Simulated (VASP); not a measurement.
# CdO2 (P-3m1) in VASP: a series of runs

Aim: see how the results for CdO2 move with the level of theory and the settings. Levels: PBEsol, r2SCAN. Tasks: electric field gradients, core levels, phonons, equation of state.

Everything below comes from runs of VASP 6.6.1. Logs are shortened: lines on timing, memory, paths and dates and some standing lists are left out, and cuts for length are marked.

### 1 Starting point

The structure is trigonal, space group P-3m1 (No. 164). Conventional cell: a = 3.476 Å, b = 3.476 Å, c = 4.148 Å, α = 90.00°, β = 90.00°, γ = 120.00°. Around Cd (site symmetry -3m) lie 6 O at 2.25 Å. O (site symmetry 3m) is surrounded by 3 Cd at 2.25 Å.

The cell comes from a database or a generator and needn't be the stable form of this composition.

### 2 Electric field gradients, PBEsol

Contents of INCAR:

```
SYSTEM = CdO2
ALGO = Normal
EDIFF = 1E-8
ENCUT = 520
GGA = PS
ISIF = 2
ISMEAR = 0
LASPH = .True.
LCHARG = .False.
LEFG = .True.
LREAL = .False.
LWAVE = .False.
NELM = 80
PREC = Accurate
SIGMA = 0.02
```

Contents of KPOINTS:

```
k-points
0
Gamma
  9 9 7
  0 0 0
```

Contents of POSCAR:

```
CdO2
1.0
    3.4762295762      0.0000000000      0.0000000000
   -1.7381147881      3.0105031223      0.0000000000
    0.0000000000      0.0000000000      4.1480760000
Cd O
1 2
Direct
    0.0000000000      0.0000000000      0.0000000000
    0.3333333333      0.6666666667      0.2442190000
    0.6666666667      0.3333333333      0.7557810000
```

Potentials or basis: VASP PAW PBE potentials, release 64 (Cd, O).

Started as:

```bash
$ cat potpaw_PBE.64/Cd/POTCAR potpaw_PBE.64/O/POTCAR > POTCAR
$ mpirun -np 1 vasp_std > vasp.out
```

OUTCAR:

```text
SYSTEM = CdO2
   EDIFF = 1E-8
   ENCUT = 520
   GGA = PS
   ISIF = 2
   ISMEAR = 0
   LASPH = .True.
   LREAL = .False.
   NELM = 80
   PREC = Accurate

 ion  position               nearest neighbor table
   1  0.000  0.000  0.000-   2 2.25   3 2.25   2 2.25   3 2.25   3 2.25   2 2.25
   2  0.333  0.667  0.244-   1 2.25   1 2.25   1 2.25
   3  0.667  0.333  0.756-   1 2.25   1 2.25   1 2.25

  LATTYP: Found a hexagonal cell.
 ALAT       =     3.4762295762
 C/A-ratio  =     1.1932687152

  Lattice vectors:

 A1 = (   3.4762295762,   0.0000000000,   0.0000000000)
 A2 = (  -1.7381147881,   3.0105031223,   0.0000000000)
 A3 = (   0.0000000000,   0.0000000000,   4.1480760000)

Analysis of symmetry for initial positions (statically):
=====================================================================
 Subroutine PRICEL returns:
 Original cell was already a primitive cell.

 Routine SETGRP: Setting up the symmetry group for a
 hexagonal supercell.

 Subroutine GETGRP returns: Found 12 space group operations
 (whereof 12 operations were pure point group operations)
 out of a pool of 24 trial point group operations.

The static configuration has the point symmetry D_3d.

Analysis of symmetry for dynamics (positions and initial velocities):
=====================================================================
 Subroutine PRICEL returns:
 Original cell was already a primitive cell.

 Routine SETGRP: Setting up the symmetry group for a
 hexagonal supercell.

 Subroutine GETGRP returns: Found 12 space group operations
 (whereof 12 operations were pure point group operations)
 out of a pool of 24 trial point group operations.

The dynamic configuration has the point symmetry D_3d.

 Subroutine INISYM returns: Found 12 space group operations
 (whereof 12 operations are pure point group operations),
 and found     1 'primitive' translations

----------------------------------------------------------------------------------------

                                     Primitive cell

  volume of cell :      43.4104

  direct lattice vectors                    reciprocal lattice vectors
     3.476229576  0.000000000  0.000000000     0.287667997  0.166085196  0.000000000
    -1.738114788  3.010503122  0.000000000     0.000000000  0.332170391  0.000000000
     0.000000000  0.000000000  4.148076000     0.000000000  0.000000000  0.241075622

  length of vectors
     3.476229576  3.476229576  4.148076000     0.332170391  0.332170391  0.241075622

  position of ions in fractional coordinates (direct lattice)
     0.000000000  0.000000000  0.000000000
     0.333333333  0.666666667  0.244219000
     0.666666667  0.333333333  0.755781000

  ion indices of the primitive-cell ions
   primitive index   ion index
                 1           1
                 2           2
                 3           3

----------------------------------------------------------------------------------------

 KPOINTS: k-points

Automatic generation of k-mesh.
 Grid dimensions read from file:
 generate k-points for:    9    9    7

 Generating k-lattice:

  Cartesian coordinates                     Fractional coordinates (reciprocal lattice)
     0.031963111  0.018453911  0.000000000     0.111111111  0.000000000  0.000000000
     0.000000000  0.036907821  0.000000000     0.000000000  0.111111111  0.000000000
     0.000000000  0.000000000  0.034439375     0.000000000  0.000000000  0.142857143

  Length of vectors
     0.036907821  0.036907821  0.034439375

  Shift w.r.t. Gamma in fractional coordinates (k-lattice)
     0.000000000  0.000000000  0.000000000

 Subroutine IBZKPT returns following result:
 ===========================================

 Found     69 irreducible k-points:

 Following reciprocal coordinates:
            Coordinates               Weight
  0.000000  0.000000  0.000000      1.000000
  0.111111 -0.000000  0.000000      6.000000
  0.222222  0.000000  0.000000      6.000000
  0.333333  0.000000  0.000000      6.000000
  0.444444  0.000000  0.000000      6.000000
  0.111111  0.111111  0.000000      6.000000
[... 16 lines left out ...]
  0.222222  0.111111  0.142857     12.000000
 -0.111111  0.333333  0.142857     12.000000
 [... further k-points ...]
   k-points           NKPTS =     69   k-points in BZ     NKDIM =     69   number of bands    NBANDS=     16
   number of dos      NEDOS =    301   number of ions     NIONS =      3
   total plane-waves  NPLWV =  25088
   dimension x,y,z NGX =    28 NGY =   28 NGZ =   32
   dimension x,y,z NGXF=    56 NGYF=   56 NGZF=   64
   ions per type =               1   2
   NGX,Y,Z   is equivalent  to a cutoff of  13.39, 13.39, 12.82 a.u.
   NGXF,Y,Z  is equivalent  to a cutoff of  26.78, 26.78, 25.65 a.u.
 SYSTEM =  CdO2
   PREC   = accura    normal or accurate (medium, high low for compatibility)
   ISTART =      0    job   : 0-new  1-cont  2-samecut
   ICHARG =      2    charge: 1-file 2-atom 10-const
   ISPIN  =      1    spin polarized calculation?
   LNONCOLLINEAR =      F non collinear calculations
   LSORBIT =      F    spin-orbit coupling
   LASPH  =      T    aspherical Exc in radial PAW
   ENCUT  =  520.0 eV  38.22 Ry    6.18 a.u.   6.46  6.46  7.71*2*pi/ulx,y,z
   NELM   =     80;   NELMIN=  2; NELMDL= -5     # of ELM steps
   EDIFF  = 0.1E-07   stopping-criterion for ELM
   LREAL  =      F    real-space projection
   EDIFFG = 0.1E-06   stopping-criterion for IOM
   NSW    =      0    number of steps for IOM
   IBRION =     -1    ionic relax: 0-MD 1-quasi-New 2-CG
   NFREE  =      0    steps in history (QN), initial steepest desc. (CG)
   ISIF   =      2    stress and relaxation
   ISYM   =      2    0-nonsym 1-usesym 2-fastsym
   POTIM  = 0.5000    time-step for ionic-motion
   TEBEG  =    0.0;   TEEND  =   0.0 temperature during run
   PSTRESS=    0.0 pullay stress
   NELECT =      24.0000    total number of electrons
   NUPDOWN=      -1.0000    fix difference up-down
   EMIN   =  10.00;   EMAX   =-10.00  energy-range for DOS
   EFERMI =   0.00;   METHOD = LEGACY
   ISMEAR =     0;   SIGMA  =   0.02  broadening in eV -4-tet -1-fermi 0-gaus
   EFERMI_NEDOS =   21; number of points for ismear=-14 and -15
   IALGO  =     38    algorithm
   IMIX   =      4    mixing-type and parameters
     AMIX     =   0.40;   BMIX     =  1.00
     AMIX_MAG =   1.60;   BMIX_MAG =  1.00
  volume/ion in A,a.u.               =      14.47        97.65
  Fermi-wavevector in a.u.,A,eV,Ry     =   1.343632  2.539097 24.563255  1.805348
  Thomas-Fermi vector in A             =   2.471691
   LORBIT       =      0    0 simple, 1 ext, 2 COOP (PROOUT), +10 PAW based schemes
   GGA     = PS    functional components
   LHFCALC =     F    Hartree Fock is set to
   AEXX    =    0.0000 exact exchange contribution
   IVDW    =     0    specifies the selected vdW correction
   LEPSILON=     F    determine dielectric tensor
   LRPA    =     F    only Hartree local field effects (RPA)
 non-spin polarized calculation
 Gauss-broadening in eV      SIGMA  =   0.02
  energy-cutoff  :      520.00
  volume of cell :       43.41
 maximum number of plane-waves:      1197
 NGX is ok and might be reduce to    28
   NGX = 13   NGY = 13   NGZ = 15

 number of electron      23.9999993 magnetization

 Free energy of the ion-electron system (eV)
  ---------------------------------------------------
  ext. energy  EPLUGINS =         0.00000000
  ---------------------------------------------------
  free energy    TOTEN  =       -11.26488785 eV

  energy without entropy =      -11.26406625  energy(sigma->0) =      -11.26447705

 E-fermi :  -0.6765     XC(G=0): -10.4136

 val. band max:       -0.6782251229   @ k =   0.0000   0.0000   0.1429
 cond. band min:      -0.6742924353   @ k =   0.3333   0.0000   0.4286
 fundamental gap:      0.0039326875
 Fermi energy:        -0.6764826836

 k-point     1 :       0.0000    0.0000    0.0000
  band No.  band energies     occupation
      1     -17.7744      2.00000
      2     -16.3315      2.00000
      3      -7.9242      2.00000
      4      -7.9242      2.00000
      5      -7.5567      2.00000
      6      -6.9470      2.00000
[... 433 lines left out ...]
      3      -7.6172      2.00000
      4      -7.4648      2.00000
      5      -7.1669      2.00000
      6      -7.0409      2.00000
[... 8 lines left out ...]
     15       9.3481      0.00000
     16       9.9731      0.00000

 [... further k-points ...]

------------------------ aborting loop because EDIFF is reached ----------------------------------------

  FORCE on cell =-STRESS in cart. coord.  units (eV):
  Direction    XX          YY          ZZ          XY          YZ          ZX
  --------------------------------------------------------------------------------------
  -------------------------------------------------------------------------------------
  Total       -2.6239064     -2.6239064     -2.3986273      0.0000000      0.0000000      0.0000000
  in kB      -96.8422079    -96.8422079    -88.5276854      0.0000000      0.0000000      0.0000000
  external PRESSURE =     -94.0707004 kB  Pullay stress =       0.0000000 kB

 VOLUME and BASIS-vectors are now :
 -----------------------------------------------------------------------------
  energy-cutoff  :      520.00
  volume of cell :       43.41
      direct lattice vectors                 reciprocal lattice vectors
     3.476229576  0.000000000  0.000000000     0.287667997  0.166085196  0.000000000
    -1.738114788  3.010503122  0.000000000     0.000000000  0.332170391  0.000000000
     0.000000000  0.000000000  4.148076000     0.000000000  0.000000000  0.241075622

 POSITION                                       TOTAL-FORCE (eV/Angst)
 -----------------------------------------------------------------------------------
      0.00000      0.00000      0.00000         0.000000      0.000000      0.000000
     -0.00000      2.00700      1.01304        -0.000000      0.000000     -0.176888
      1.73811      1.00350      3.13504         0.000000      0.000000      0.176888
 -----------------------------------------------------------------------------------
    total drift:                                0.000000     -0.000000      0.000000

  FREE ENERGIE OF THE ION-ELECTRON SYSTEM (eV)
  ---------------------------------------------------
  free  energy   TOTEN  =       -11.2648878460 eV

  energy  without entropy=      -11.2640662508  energy(sigma->0) =      -11.26447705

 Electric field gradients (V/A^2)
---------------------------------------------------------------------
 ion       V_xx      V_yy      V_zz      V_xy      V_xz      V_yz
---------------------------------------------------------------------
   1     -35.511   -35.509    71.020     0.001     0.000    -0.000
   2       6.719     6.720   -13.439     0.000     0.000    -0.000
   3       6.719     6.720   -13.439     0.000     0.000    -0.000
---------------------------------------------------------------------

 Electric field gradients after diagonalization (V/A^2)
 (convention: |V_zz| > |V_xx| > |V_yy|)
----------------------------------------------------------------------
 ion       V_xx      V_yy      V_zz     asymmetry (V_yy - V_xx)/ V_zz
----------------------------------------------------------------------
   1     -35.512   -35.509    71.020       0.000
   2       6.720     6.719   -13.439       0.000
   3       6.720     6.719   -13.439       0.000
----------------------------------------------------------------------

           NMR quadrupolar parameters

 Cq : quadrupolar parameter    Cq=e*Q*V_zz/h
 eta: asymmetry parameters     (V_yy - V_xx)/ V_zz
 Q  : nuclear electric quadrupole moment in mb (millibarn)
----------------------------------------------------------------------
 ion       Cq(MHz)       eta       Q (mb)
----------------------------------------------------------------------
   1       0.172       0.000       1.000
   2      -0.032       0.000       1.000
   3      -0.032       0.000       1.000
----------------------------------------------------------------------
```

Run time: 21 s. Hardware: 1 thread of Intel Xeon 6975P-C (Granite Rapids), shared host; peak memory 0.19 GiB.

What came out:

| Item | Value |
| --- | --- |
| Free energy | -11.2649 eV |
| Pressure | -9.4 GPa |
| Largest force | 0.177 eV/Å |
| Band gap on the k mesh | none (metal or under the smearing width) |

Forces in eV/Å, atoms in the order of the input:
```
Cd   0.000  0.000  0.000
O    0.000  0.000 -0.177
O    0.000  0.000  0.177
```

Levels at points of the mesh, in eV from the Fermi level:
```tsv
k point	band 10	band 11	band 12	band 13	band 14	band 15
(0.00, 0.00, 0.00)	-0.93	-0.06	-0.06	0.06	3.21	8.38
```

Electric field gradients, principal values (V/Å²):
```csv
atom,Vxx,Vyy,Vzz
1 Cd,-35.509,-35.512,71.020
2 O,6.719,6.720,-13.439
3 O,6.719,6.720,-13.439
```

Caveat: the PAW data sets were made with another functional, which shifts forces and pressure a little.

(Continued in part 2 of 3.)
